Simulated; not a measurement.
YTe: from pressures at one cell to lattice constants

```xyz
2
Lattice="0.0000 3.0803 3.0803 3.0803 0.0000 3.0803 3.0803 3.0803 0.0000" Properties=species:S:1:pos:R:3 pbc="T T T"
Y     0.0000    0.0000    0.0000
Te    3.0803    3.0803    3.0803
```

The cell is the one relaxed in the Materials Project (mp-1708), not relaxed further here; entries there can be hypothetical.

Spin polarisation is left out, and whether a magnetic state lies lower isn't shown here.

Spin–orbit coupling is left out, though it moves levels of the heavy atoms by tenths of an eV or more.

All-electron LAPW, scalar-relativistic.

Numerical set-up: a Γ-centred 9×9×9 k mesh, Fermi–Dirac smearing of 0.08 eV, basis error target 1 meV/atom, no spin polarisation.

With PBEsol, a Birch–Murnaghan fit over five volumes gives V0 = 28.10 Å³/atom, B0 = 68.7 GPa and B0′ = 4.40. At the listed cell (29.23 Å³/atom) the functionals give these pressures:

```json
{"functional": "PBEsol", "P (GPa)": "-2.47"}
{"functional": "LDA", "P (GPa)": "-4.13"}
{"functional": "r²SCAN", "P (GPa)": "0.17"}
{"functional": "PBE", "P (GPa)": "0.27"}
```

**Question.** Taking the stiffness at this cell, B = B0 + B0′P = 57.8 GPa, to hold for all functionals, estimate each one's zero-pressure volume for this shape.

**Answer.** Murnaghan's form from the cell, V0 = V (1 − B0′P/B)^(−1/B0′), gives LDA 27.47, r²SCAN 29.32, PBE 29.36 Å³/atom, against 28.10 for PBEsol; in length, LDA -0.8 %, r²SCAN +1.4 %, PBE +1.5 % from PBEsol. Each functional's own stiffness differs, by 20 to 30 % at times, and the shifts of volume are uncertain by as much.

**Question.** A second r²SCAN run at V/V(cell) = 0.96 gives 3.13 GPa. Use both r²SCAN points to improve its estimate.

**Answer.** The mean modulus over that step is −ΔP/Δln V = 73 GPa. A Murnaghan curve with the same B0′ through both points has B0 = 65 GPa and V0 = 29.30 Å³/atom, which confirms the first estimate of 29.32.

Cost: 9 timed runs behind this (inputs of 2 atoms) took 5.1 to 9.9 s of wall time each (median 7.4 s), on one thread of Intel Xeon 6975P-C (Granite Rapids), where recorded. Launch command of the longest: `dft run input.yaml --threads 1 --pin off --max-ram 2048MiB --backend cpu --events-out ev --progress --plain --runs-dir out`. Some hosts were shared with other jobs. The program was a development build.
